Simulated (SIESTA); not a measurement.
## MnRh under changes of volume

One of the cells (14.385 Å³/atom); the others are scaled copies at fixed shape and fractional positions:

```
Rh Mn
1.0
     3.06416    0.00000    0.00000
     0.00000    3.06416    0.00000
     0.00000    0.00000    3.06416
Rh Mn
1 1
Direct
  0.50000 0.50000 0.50000
  0.00000 0.00000 0.00000
```

| Item | Value |
| --- | --- |
| Program | SIESTA 5.4.2 |
| Functional | PBEsol |
| Potentials or basis | PseudoDojo 0.4 standard (PBEsol files) |
| Basis | DZP (energy shift 0.003 Ry; two zetas on semicore shells) |
| Grid cutoff | 800 Ry |
| Energy shift | 0.003 Ry |
| k mesh | 9 × 9 × 9 |
| Occupations | fermi-dirac, width 0.05 eV |
| Spin | collinear spin, ferromagnetic start |
| Starting moments | [0.6, 4.0] μB |

```csv
volume (Å³/atom),energy over the lowest point (meV/atom),pressure (GPa),moment (μB per cell)
13.257,?,?,?
13.539,0.00,-1.9,4.06
13.821,6.71,-5.6,4.08
14.385,38.99,-12.6,4.09
14.667,63.74,-15.2,4.10
14.949,92.63,-17.4,4.10
```

Task: What does the run at 13.257 Å³/atom give?

Result: Energy over the lowest point 0.27 meV/atom; pressure 2.6 GPa; moment 4.04 μB per cell.

Worked out: A Birch-Murnaghan fit of order 3 (a polynomial in V^(-2/3)) to the other rows has its minimum at 13.43 Å³/atom, just outside them, with B0 = V·E''(V) = 213 GPa and B' = 4.7. It gives 0.93 meV/atom at 13.257 Å³/atom, against the run's 0.27, and -dE/dV = 2.8 GPa, against 2.6. A straight line through the other rows of the moment, of slope 0.0272 μB per Å³/atom, extrapolates to 4.06 μB, against the run's 4.04.

Energies are extrapolated to zero smearing.

Caveats: short orbitals over semicore shells can move pressures by several GPa; the basis of atomic orbitals isn't converged, which shifts pressures, moduli and gaps.

Time and hardware: 6 timed runs behind this (PBEsol single point; inputs of 2 atoms) took 1.8 to 2.2 min of wall time each (median 1.9 min), on one thread of Arm Neoverse V2. Launch command of the longest: `siesta < MnRh.fdf > MnRh.out 2>&1`. The hosts were shared with other jobs.
